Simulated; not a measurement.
Symmetry broken, then relaxed in Ti₃Si

Level of theory: DFT PBEsol, scalar-relativistic, plane waves, PAW. Cutoff 420 eV, Γ-centred 6×6×8 k-points, Gaussian smearing of 0.15 eV. No spin polarisation. Energies are free energies at this smearing, counted from the undisturbed cell; pressure is positive in compression.

Reference structure (relaxed at this level; it needn't be the usual structure):

```
CELL_PARAMETERS angstrom
5.58381 0.00000 0.00000
-2.79190 4.83572 0.00000
0.00000 0.00000 4.47321
ATOMIC_POSITIONS crystal
Ti 0.34318 0.17159 0.75000
Ti 0.82841 0.17159 0.75000
Ti 0.82841 0.65682 0.75000
Ti 0.65682 0.82841 0.25000
Ti 0.17159 0.82841 0.25000
Ti 0.17159 0.34318 0.25000
Si 0.33333 0.66667 0.75000
Si 0.66667 0.33333 0.25000
```

The atoms are displaced (Å, in the unstrained cell):

| atom | ux | uy | uz |
| --- | --- | --- | --- |
| Ti1 | -0.049 | -0.019 | 0.005 |
| Ti2 | -0.074 | -0.010 | -0.020 |
| Ti3 | -0.037 | -0.029 | 0.036 |
| Ti4 | 0.045 | 0.079 | -0.015 |
| Ti5 | -0.041 | -0.083 | 0.024 |
| Ti6 | 0.042 | 0.018 | -0.026 |
| Si7 | 0.018 | 0.037 | 0.045 |
| Si8 | 0.097 | 0.008 | -0.050 |

The cell is strained by (0.0133, 0.0633, 0.0309, -0.2089, -0.2037, 0.0298) (xx, yy, zz, yz, xz, xy; engineering shear). Cell and atoms are then relaxed.

Q: Does the relaxation return to the undisturbed structure?

A: No. It ends 9.7 meV/atom below it. The disturbance itself cost 283.3 meV/atom. The final space group reads Cmcm (tolerance 0.05 Å) and the volume changes by -0.16 %.

Final structure:

```
Ti Si
1.0
     5.37293    0.00166   -0.00933
    -2.68863    5.03460    0.01568
     0.00775   -0.00977    4.45707
Ti Si
6 2
Direct
  0.32438 0.14882 0.75000
  0.82440 0.14887 0.75000
  0.81157 0.62317 0.75000
  0.67562 0.85118 0.25000
  0.17559 0.85113 0.25000
  0.18843 0.37683 0.25000
  0.33575 0.67150 0.75000
  0.66425 0.32850 0.25000
```

The relaxation, step by step (energy from the first step; small jumps at an unchanged geometry come where the plane waves are selected anew for the new cell):

```csv
step,ΔE (meV/atom),largest force component (eV/Å),pressure (GPa)
1,0.0,0.824,-6.74
2,-136.3,0.512,-1.59
3,-221.2,0.353,1.17
4,-270.9,0.246,0.72
5,-275.3,0.833,0.25
6,-286.9,0.297,0.83
7,-291.8,0.097,0.02
8,-292.0,0.016,0.03
9,-292.1,0.005,0.01
10,-293.0,0.005,0.17
11,-293.0,0.009,-0.06
12,-293.0,0.001,0.00
13,-293.0,0.001,0.00
```

Frames along the relaxation (Å, eV/Å):

```xyz
8
Lattice="5.658 0.083 -0.569 -2.757 5.100 -0.221 -0.456 -0.467 4.611" Properties=species:S:1:pos:R:3:forces:R:3 pbc="T T T" step=1
Ti    1.076    0.532    3.238   -0.824   -0.589   -0.306
Ti    3.799    0.584    2.937    0.364   -0.218    0.222
Ti    2.493    3.033    2.886   -0.434    0.252   -0.355
Ti    1.367    4.249    0.569    0.755    0.138    0.433
Ti   -1.472    4.032    0.910    0.479    0.686    0.182
Ti   -0.044    1.670    0.947    0.354   -0.152    0.129
Si   -0.280    3.112    3.163   -0.654   -0.345   -0.712
Si    2.842    1.653    0.638   -0.039    0.227    0.407
8
Lattice="5.529 0.073 -0.440 -2.700 4.931 -0.164 -0.346 -0.348 4.565" Properties=species:S:1:pos:R:3:forces:R:3 pbc="T T T" step=2
Ti    1.081    0.551    3.260   -0.082   -0.145   -0.128
Ti    3.818    0.619    3.037   -0.027   -0.031    0.020
Ti    2.492    3.033    2.986   -0.184   -0.226   -0.171
Ti    1.387    4.128    0.688    0.154   -0.115    0.329
Ti   -1.395    3.975    0.951    0.512    0.502   -0.011
Ti   -0.001    1.623    0.983    0.130    0.176   -0.014
Si   -0.229    3.067    3.192   -0.346   -0.228   -0.248
Si    2.777    1.626    0.745   -0.157    0.066    0.223
8
Lattice="5.490 0.026 -0.291 -2.721 4.847 -0.094 -0.223 -0.210 4.532" Properties=species:S:1:pos:R:3:forces:R:3 pbc="T T T" step=3
Ti    1.162    0.618    3.284    0.217    0.111   -0.093
Ti    3.892    0.664    3.152   -0.191    0.000   -0.055
Ti    2.541    3.029    3.137   -0.009   -0.353   -0.071
Ti    1.375    4.040    0.860   -0.160   -0.079    0.195
Ti   -1.361    3.983    1.010    0.321    0.165   -0.065
Ti    0.008    1.635    1.013   -0.013    0.298    0.000
Si   -0.177    3.083    3.258   -0.044   -0.087   -0.145
Si    2.742    1.597    0.873   -0.121   -0.055    0.234
8
Lattice="5.473 0.098 -0.125 -2.648 4.869 -0.028 -0.100 -0.096 4.470" Properties=species:S:1:pos:R:3:forces:R:3 pbc="T T T" step=4
Ti    1.355    0.743    3.281    0.174    0.056   -0.061
Ti    4.063    0.788    3.256    0.004   -0.118   -0.086
Ti    2.739    3.141    3.268   -0.003   -0.246   -0.112
Ti    1.366    4.126    1.033   -0.158   -0.026    0.114
Ti   -1.346    4.075    1.069    0.057    0.196    0.003
Ti   -0.014    1.731    1.051    0.003    0.222    0.083
Si    0.001    3.211    3.297   -0.194    0.027   -0.090
Si    2.732    1.671    1.013    0.117   -0.112    0.149
8
Lattice="5.336 0.018 -0.002 -2.656 5.115 0.025 0.010 -0.013 4.404" Properties=species:S:1:pos:R:3:forces:R:3 pbc="T T T" step=5
Ti    1.388    0.713    3.306   -0.158    0.339   -0.014
Ti    4.084    0.713    3.308   -0.237    0.234   -0.029
Ti    2.704    3.096    3.321   -0.176    0.824   -0.042
Ti    1.305    4.406    1.122    0.122   -0.322   -0.007
Ti   -1.390    4.409    1.117    0.197   -0.251    0.040
Ti   -0.018    2.025    1.104    0.228   -0.833    0.057
Si    0.005    3.454    3.315    0.148   -0.009    0.013
Si    2.681    1.665    1.111   -0.124    0.019   -0.016
8
Lattice="5.428 0.020 -0.030 -2.699 4.961 0.002 -0.016 -0.028 4.445" Properties=species:S:1:pos:R:3:forces:R:3 pbc="T T T" step=6
Ti    1.400    0.768    3.304   -0.058   -0.048    0.077
Ti    4.092    0.760    3.311   -0.107   -0.060    0.011
Ti    2.728    3.150    3.330   -0.075   -0.297   -0.082
Ti    1.310    4.184    1.112    0.110    0.056   -0.053
Ti   -1.380    4.193    1.107    0.117    0.054   -0.020
Ti   -0.011    1.803    1.090    0.014    0.297    0.062
Si   -0.006    3.311    3.326    0.048   -0.048   -0.015
Si    2.721    1.642    1.091   -0.050    0.046    0.020
8
Lattice="5.379 -0.002 -0.013 -2.695 5.030 0.012 0.004 -0.014 4.453" Properties=species:S:1:pos:R:3:forces:R:3 pbc="T T T" step=8
Ti    1.347    0.739    3.337   -0.006   -0.009   -0.001
Ti    4.035    0.741    3.331   -0.004   -0.015    0.001
Ti    2.689    3.126    3.338   -0.009   -0.016   -0.002
Ti    1.340    4.274    1.115    0.007    0.011    0.001
Ti   -1.347    4.272    1.121    0.003    0.015   -0.001
Ti   -0.002    1.887    1.114    0.009    0.015    0.001
Si    0.000    3.365    3.343   -0.004    0.003   -0.001
Si    2.687    1.648    1.109    0.003   -0.003    0.002
8
Lattice="5.374 -0.003 -0.015 -2.693 5.035 0.013 0.004 -0.014 4.453" Properties=species:S:1:pos:R:3:forces:R:3 pbc="T T T" step=9
Ti    1.343    0.736    3.337    0.000    0.001    0.001
Ti    4.029    0.738    3.331    0.003    0.003   -0.001
Ti    2.684    3.124    3.338    0.002    0.005    0.000
Ti    1.341    4.281    1.115    0.000    0.000   -0.001
Ti   -1.345    4.280    1.122   -0.003   -0.003    0.001
Ti    0.000    1.893    1.115   -0.002   -0.005    0.000
Si   -0.002    3.369    3.344    0.002    0.002    0.000
Si    2.686    1.649    1.108   -0.002   -0.002    0.001
8
Lattice="5.374 -0.003 -0.015 -2.693 5.035 0.013 0.004 -0.014 4.453" Properties=species:S:1:pos:R:3:forces:R:3 pbc="T T T" step=10
Ti    1.343    0.736    3.337    0.000    0.001   -0.001
Ti    4.029    0.738    3.331    0.004    0.004   -0.001
Ti    2.684    3.124    3.338    0.003    0.005    0.000
Ti    1.341    4.281    1.115    0.001    0.000    0.001
Ti   -1.345    4.280    1.122   -0.004   -0.004    0.001
Ti    0.000    1.893    1.115   -0.003   -0.005    0.000
Si   -0.002    3.369    3.344    0.002    0.002   -0.001
Si    2.686    1.649    1.108   -0.002   -0.002    0.001
8
Lattice="5.374 0.000 -0.010 -2.691 5.037 0.016 0.008 -0.010 4.458" Properties=species:S:1:pos:R:3:forces:R:3 pbc="T T T" step=11
Ti    1.347    0.741    3.342    0.005    0.000    0.001
Ti    4.033    0.744    3.337    0.003   -0.004    0.001
Ti    2.689    3.132    3.346    0.002   -0.009   -0.004
Ti    1.344    4.285    1.121   -0.003   -0.001    0.000
Ti   -1.343    4.283    1.126   -0.002    0.004   -0.001
Ti    0.002    1.895    1.118   -0.005    0.009    0.004
Si    0.003    3.375    3.350   -0.002    0.000    0.001
Si    2.687    1.652    1.113    0.003    0.000   -0.001
8
Lattice="5.373 0.002 -0.009 -2.689 5.035 0.016 0.008 -0.010 4.457" Properties=species:S:1:pos:R:3:forces:R:3 pbc="T T T" step=12
Ti    1.349    0.742    3.342    0.001    0.000    0.000
Ti    4.035    0.744    3.337    0.000    0.000    0.000
Ti    2.691    3.131    3.345    0.000   -0.001    0.000
Ti    1.343    4.284    1.121   -0.001    0.000    0.000
Ti   -1.343    4.283    1.126    0.001    0.001    0.000
Ti    0.001    1.895    1.118    0.000    0.001    0.000
Si    0.004    3.374    3.350    0.000    0.000    0.000
Si    2.688    1.653    1.113    0.000    0.000    0.000
8
Lattice="5.373 0.002 -0.009 -2.689 5.035 0.016 0.008 -0.010 4.457" Properties=species:S:1:pos:R:3:forces:R:3 pbc="T T T" step=13
Ti    1.349    0.742    3.342    0.001    0.000    0.000
Ti    4.035    0.744    3.337    0.000    0.000    0.000
Ti    2.691    3.131    3.345    0.000   -0.001    0.000
Ti    1.343    4.284    1.121   -0.001    0.000    0.000
Ti   -1.343    4.283    1.126    0.001    0.001    0.000
Ti    0.001    1.895    1.118    0.000    0.001    0.000
Si    0.004    3.374    3.350    0.000    0.000    0.000
Si    2.688    1.653    1.113    0.000    0.000    0.000
```

Cost: 3 runs of about 22 core-minutes in all, on Arm Neoverse V2 (shared hosts).